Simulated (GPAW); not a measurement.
Runs of GPAW 26.7.0 on FePt (Tetraferroplatinum). It takes space group P4/mmm (No. 123, tetragonal). The conventional cell has a = 2.724 Å, b = 2.724 Å, c = 3.720 Å, α = 90.00°, β = 90.00°, γ = 90.00°. Pt (site symmetry 4/mmm) has 8 Fe at 2.68 Å and 4 Pt at 2.72 Å as nearest neighbours. Around Fe (site symmetry 4/mmm) lie 8 Pt at 2.68 Å and 4 Fe at 2.72 Å. 

```csv
task,level,potentials or basis,spin,U,cell,data set,band path,band points,spin axis theta (degrees),spin axis phi (degrees),pressure (GPa),moment (μB)
band structure,LDA+U,"the program's PAW data sets (release 1.2.1) made for this functional, pw","collinear, ferromagnetic start","Fe d U = 6 eV, Pt d U = 5.3 eV",as given,-,"GXMGZRAZ,XR,MA",100,-,-,(b),3.79
band structure,vdW-DF,"GPAW PAW data sets (gpaw-data 1.2.1), pw","collinear, ferromagnetic start, SOC",-,as given,-,"GXMGZRAZ,XR,MA",60,0,0,-,(a)
band structure,LDA,"PAW data sets generated in the run's folder for this functional, pw","collinear, ferromagnetic start",-,as given,-,"GXMGZRAZ,XR,MA",80,-,-,-12.9,3.17
relaxation of cell and atoms,RPBE+D3,"the program's PAW data sets (release 1.2.1) made for this functional, pw","collinear, ferromagnetic start",-,relaxed,-,-,-,-,-,-0.1,3.28
band structure,vdW-DF2,"GPAW PAW data sets (gpaw-data 1.2.1), pw","collinear, ferromagnetic start, SOC",-,as given,-,"GXMGZRAZ,XR,MA",80,54.7,45,-,3.13
```

Alike in all rows: k mesh 7 × 7 × 5; cutoff (eV) 600; smearing fermi-dirac 0.05 eV.

Question: Estimate the missing entries.

Answer: (a) 3.22; (b) 4.2.

Caveats: spin-orbit coupling was added after a scalar SCF, so levels and gaps hold it while energy, forces, pressure and moments don't (some runs); the PAW data sets were made with another functional, which shifts forces and pressure a little (some runs); the U is typed as a test and isn't derived for this compound (some runs); each step starts from the last one's moments, so a moment once lost doesn't come back (some runs); the real-space grid changes only in steps as the cell moves (some runs).

Runs at the PBE level aren't shown here.

Wall times with 2 atoms in the input: vdW-DF band structure, 64 s; vdW-DF2 band structure, 75 s; LDA band structure, 80 s; LDA+U band structure, 1.8 min; RPBE+D3 cell relaxation, 2.6 min. They ran on one thread of Arm Neoverse V1. This isn't a like-for-like benchmark. The hosts were shared with other jobs.
